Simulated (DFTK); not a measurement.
# HfOs (Pm-3m) in DFTK: reference runs

Reference runs on HfOs: the cell as given.

Everything below comes from runs of DFTK 0.8.2. Logs are shortened: lines on timing, memory, paths and dates and some standing lists are left out, and cuts for length are marked.

## (1) The structure

Symmetry: Pm-3m, No. 221, cubic system. The conventional cell has a = 3.239 Å, b = 3.239 Å, c = 3.239 Å, α = 90.00°, β = 90.00°, γ = 90.00°. Around Os (site symmetry m-3m) lie 8 Hf at 2.81 Å. Hf (site symmetry m-3m) has 8 Os at 2.81 Å as nearest neighbours.

## (2) Single point, PBE

run.jl

```julia
using DFTK
using PseudoPotentialData
using Unitful, UnitfulAtomic
using LinearAlgebra, Printf
include("save.jl")
disable_threading()

# lattice vectors are the columns
lattice = austrip(1u"Å") * [         3.239            0.0            0.0;
                      0.0          3.239            0.0;
                      0.0            0.0          3.239]
symbols   = [:Os, :Hf]
positions = [[0.5, 0.5, 0.5],
             [0.0, 0.0, 0.0]]
pseudopotentials = PseudoFamily("dojo.nc.sr.pbe.v0_4_1.standard.upf")
elements = Dict(s => ElementPsp(s, pseudopotentials) for s in unique(symbols))
atoms    = [elements[s] for s in symbols]

build_model(lattice, positions; symmetries=true) =
    model_DFT(lattice, atoms, positions;
              functionals=PBE(),
              temperature=austrip(0.05u"eV"),
              smearing=Smearing.FermiDirac(),
              symmetries)
Ecut  = 37.0  # hartree
kgrid = [8, 8, 8]
tol   = 1e-6
to_GPa = ustrip(uconvert(u"GPa", 1u"hartree/bohr^3"))

model = build_model(lattice, positions)
basis = PlaneWaveBasis(model; Ecut, kgrid)
display(basis)
scfres = self_consistent_field(basis;
                               tol,
                               nbandsalg=AdaptiveBands(model; n_bands_converge=19))
display(scfres.energies)
@printf "Fermi level: %.6f eV\n" ustrip(auconvert(u"eV", something(scfres.εF, NaN)))
forces = compute_forces_cart(scfres)
println("Forces (eV/Å)")
for (s, f) in zip(symbols, forces)
    @printf "%-3s %12.6f %12.6f %12.6f\n" s ustrip.(auconvert.(u"eV/Å", f))...
end
stress = compute_stresses_cart(scfres)
println("Stress (GPa)")
display(round.(stress * to_GPa; digits=4))
println("Levels at the first k-point (eV): ", round.(ustrip.(auconvert.(u"eV", scfres.eigenvalues[1][1:scfres.n_bands_converge])); digits=4))
save_scf!(scfres; forces, stress)
```

Potentials or basis: dojo.nc.sr.pbe.v0_4_1.standard.upf (PBE).

Launch:

```sh
$ julia --threads=1 run.jl  # save.jl only writes the numbers to a file and isn't shown; printed stress counts tension as positive; times include loading and compiling
```

Standard output:

```text
PlaneWaveBasis discretization:

    Ecut                 : 37.0 Ha
    fft_size             : (36, 36, 36), 46656 total points
    kgrid                : MonkhorstPack([8, 8, 8])
    num.   red. kpoints  : 512
    num. irred. kpoints  : 35

    Discretized Model(gga_x_pbe+gga_c_pbe, 3D):
        lattice (in Bohr)    : [6.12082   , 0         , 0         ]
                               [0         , 6.12082   , 0         ]
                               [0         , 0         , 6.12082   ]
        unit cell volume     : 229.31 Bohr³

        atoms                : HfOs
        pseudopot. family    : PseudoFamily("dojo.nc.sr.pbe.v0_4_1.standard.upf")

        num. electrons       : 28
        spin polarization    : none
        temperature          : 0.0018375 Ha
        smearing             : DFTK.Smearing.FermiDirac()

        terms                : Kinetic()
                               AtomicLocal()
                               AtomicNonlocal()
                               Ewald(nothing)
                               PspCorrection()
                               Hartree()
                               Xc(gga_x_pbe, gga_c_pbe)
                               Entropy()
n     Energy            log10(ΔE)   log10(Δρ)   Diag   Δtime
---   ---------------   ---------   ---------   ----   ------
  1   -157.6429182342                   -0.83    5.9    7.57s
  2   -157.6490937932       -2.21       -1.13    1.0    3.88s
  3   -157.6522707304       -2.50       -2.02    3.0    4.64s
  4   -157.6522944159       -4.63       -2.67    1.7    2.72s
  5   -157.6522976931       -5.48       -3.32    2.6    3.98s
  6   -157.6522978506       -6.80       -4.21    2.1    4.08s
  7   -157.6522978572       -8.17       -4.64    3.3    5.52s
  8   -157.6522978578       -9.26       -5.38    2.0    4.18s
  9   -157.6522978578      -10.64       -5.88    2.7    4.02s
 10   -157.6522978578      -11.92       -6.69    2.5    5.29s
Energy breakdown (in Ha):
    Kinetic             42.5377078
    AtomicLocal         -81.7645779
    AtomicNonlocal      8.3558202
    Ewald               -117.8650668
    PspCorrection       5.8639134
    Hartree             20.1826291
    Xc                  -34.9626336
    Entropy             -0.0000901

    total               -157.652297857817
Fermi level: 14.857407 eV
Forces (eV/Å)
Os     -0.000000     0.000000     0.000000
Hf      0.000000     0.000000     0.000000
Stress (GPa)
3×3 StaticArraysCore.SMatrix{3, 3, Float64, 9} with indices SOneTo(3)×SOneTo(3):
 -4.3044  -0.0      0.0
  0.0     -4.3044  -0.0
 -0.0      0.0     -4.3044
Levels at the first k-point (eV): [-71.3776, -47.013, -30.722, -30.722, -30.722, -15.5595, -15.5595, -15.5595, 5.7095, 9.4073, 9.4073, 13.1386, 13.1386, 13.1386, 17.2583, 17.2583, 20.8158, 20.8158, 20.8158]
```

Wall time 1.9 min (1 thread of Intel Xeon Platinum 8488C (Sapphire Rapids), shared host); peak memory 1.8 GiB.

Results:

- Free energy: -4289.9376 eV
- Pressure: 4.3 GPa
- Band gap on the k mesh: none (metal or under the smearing width)

Spin-orbit coupling is left out, which matters for the levels of Hf, Os.
